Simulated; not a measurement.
Wanted: the native input for a run.

* Task: ladder of functionals
* Functional: LDA
* Potentials or basis: built-in PAW
* Cutoff: 420 eV (not typed: the program's choice for these potentials)
* k mesh: 7 × 7 × 6
* Occupations: gaussian, width 0.01 eV
* Spin: collinear spin, antiferromagnetic start
* Starting moments: [1.0, -1.0] μB
* Hubbard terms: Ni d U = 1 eV, Ti d U = 6.2 eV
* Hubbard projectors: atomic
* Double counting: fll

TiNi:

```
Ni Ti
1.0
     2.73580    0.00000    0.00000
     0.00000    2.73580    0.00000
     0.00000    0.00000    3.58141
Ni Ti
1 1
Cartesian
  2.7260 2.7149 0.0113
  1.4024 1.3722 1.7724
```

The cell comes from a database or a generator and needn't be the stable form of this composition.

The cell isn't the ideal one: atoms moved at random, drawn with an rms of 0.05 Å.

These files were run (other wordings do the same):

input.yaml

```yaml
crystal:
  lattice:
    - [2.735803, 0.0, 0.0]
    - [0.0, 2.735803, 0.0]
    - [0.0, 0.0, 3.58141]
  atoms:
    - { symbol: Ni, position: [0.996422, 0.992353, 0.003142], spin: 1.0 }
    - { symbol: Ti, position: [0.512605, 0.501562, 0.494891], spin: -1.0 }
hamiltonian:
  xc: lda
  pseudopotentials: { kind: paw }
  hubbard:
    sites:
      - { species: Ni, l: d, u_eff: 1.0 }
      - { species: Ti, l: d, u_eff: 6.2 }
    projectors: atomic
    double_counting: fll
magnetization:
  spin_polarized: true
kpoints:
  mp_grid: { grid: [7, 7, 6] }
scf:
  occupations: { method: gaussian, width: 0.01 }
output:
  forces: true
  stress: true
  eigenvalues: true
  xc_energy_on_converged_density: [pbe, pbesol, rpbe, revpbe, blyp, r2scan]
```

Potentials or basis: built-in PAW.

The run is started by

```sh
$ dft run input.yaml --threads 2 --pin off --max-ram 5120MiB --backend cpu --events-out ev --progress --plain --runs-dir out
```

Results of the run:

- Pressure: 11.5 GPa
- Largest force: 0.277 eV/Å
- Band gap on the k mesh: 0.08 eV
- Net moment: -2.01 μB per cell
- Absolute moment: 2.44 μB per cell
- Site moments: Ni +0.15; Ti -1.58 μB

Caveat: the magnetic or orbital state may not be the lowest; odd divisions of the mesh miss points on the zone boundary, where band edges often lie, so the gap on the mesh can be too wide; the PAW data sets come from PBE, with cores solved anew for the run's functional, which leaves a small shift of forces and pressure; the U is typed as a test and isn't derived for this compound; the starting moments weren't kept.

It took 50 s on 2 threads of Arm Neoverse V1, on a shared host, peak memory 0.77 GiB.
